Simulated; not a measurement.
# ZrC under changes of volume

One of the cells (13.228 Å³/atom); the others are scaled copies at fixed shape and fractional positions:

```xyz
2
Lattice="0.0000 2.3650 2.3650 2.3650 0.0000 2.3650 2.3650 2.3650 0.0000" Properties=species:S:1:pos:R:3 pbc="T T T"
Zr    2.3650    2.3650    2.3650
C     0.0000    0.0000    0.0000
```

```yaml
Program: an electronic-structure code
Functional: r2SCAN
Potentials_or_basis: all-electron LAPW, scalar-relativistic
Cutoff: 254 eV (chosen from the basis error)
Basis_error_allowed: 0.001 eV/atom
k_mesh: 10 × 10 × 10
Occupations: fermi-dirac, width 0.05 eV
Spin: no spin polarisation
```

```csv
volume (Å³/atom),energy over the lowest point (meV/atom),pressure (GPa)
12.434,?,?
12.699,7.50,7.1
12.963,0.00,2.0
13.228,0.48,-2.6
13.493,8.19,-6.7
13.757,22.46,-10.5
14.022,42.64,-13.9
```

Problem. What does the run at 12.434 Å³/atom give?

Solution. Energy over the lowest point 23.83 meV/atom; pressure 12.8 GPa.

Worked out: A Birch-Murnaghan fit of order 3 (a polynomial in V^(-2/3)) to the other rows has its minimum at 13.08 Å³/atom with B0 = V·E''(V) = 229 GPa and B' = 4.0. It gives 23.91 meV/atom at 12.434 Å³/atom, against the run's 23.83, and -dE/dV = 12.8 GPa, against 12.8.

Energies are extrapolated to zero smearing.

Cost: 7 timed runs behind this (r2SCAN single point; inputs of 2 atoms) needed 13 to 19 s of wall time each (median 15 s), on one thread of AMD EPYC 7R43 (Zen 3). Launch command: `dft run input.yaml --threads 1 --pin off --max-ram 3072MiB --backend cpu --events-out ev --progress --plain --runs-dir out`. The hosts were shared with other jobs. The program was a development build.
